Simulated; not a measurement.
# HBr on several surfaces: where does it stick?

Plane-wave DFT, PBE+D3(BJ), scalar-relativistic PAW potentials, cutoff 420 eV, no spin-orbit coupling; no spin polarisation. One HBr on the relaxed slab of each surface, relaxed from 2 to 3 starts; the lowest end is kept. E_ads counts from the clean slab and the free molecule, negative is bound, no zero-point or thermal terms.

| surface | area per molecule (Å²) | slab thickness (Å) |
| --- | --- | --- |
| GaAs (F-43m)(110), top plane GaAs closed with H | 46 | 6.0 |
| W (Im-3m)(110), top plane W | 28 | 4.5 |
| ZnS (F-43m)(110), top plane ZnS | 41 | 5.7 |
| Ti (P6_3/mmc)(001), top plane Ti | 29 | 6.9 |

Problem. Order the surfaces by binding, and say what becomes of the molecule.

Solution.
```csv
surface,E_ads (eV),ends as,lowest atom over the slab (Å)
"Ti (P6_3/mmc)(001), top plane Ti",-3.64,Br + H,-1.13
"W (Im-3m)(110), top plane W",-3.18,Br + H,1.00
"ZnS (F-43m)(110), top plane ZnS",-0.95,Br + H,0.63
"GaAs (F-43m)(110), top plane GaAs closed with H",-0.33,one piece,0.95
```

Problem. What does that mean for selective growth or etching at 500 K?

Solution. Where it stays in one piece the residence time is τ = 10⁻¹³ s × exp(−E_ads/k_BT): GaAs (F-43m)(110), top plane GaAs closed with H 10^-10 s. Where it came apart without a barrier in the relaxation, the energy is that of a reaction, and the way back is recombination. The spread of 3.31 eV between the strongest and the weakest surface is 77 k_BT, which favours Ti (P6_3/mmc)(001), top plane Ti. Selectivity in a process also hangs on barriers, coverage, defects and the groups that really cover the surface; few starts were tried, so lower ends can exist.

Spin-orbit coupling, left out, matters for the members with heavy elements. Slabs are thin, meshes coarse (errors of a tenth or two of an eV), and their faces ideal or simply closed, not reconstructed as in a reactor.

Cost: about 140 core-minutes for the runs cited, on Intel Xeon 6975P-C (Granite Rapids), Arm Neoverse V1, Arm Neoverse V2 (shared hosts).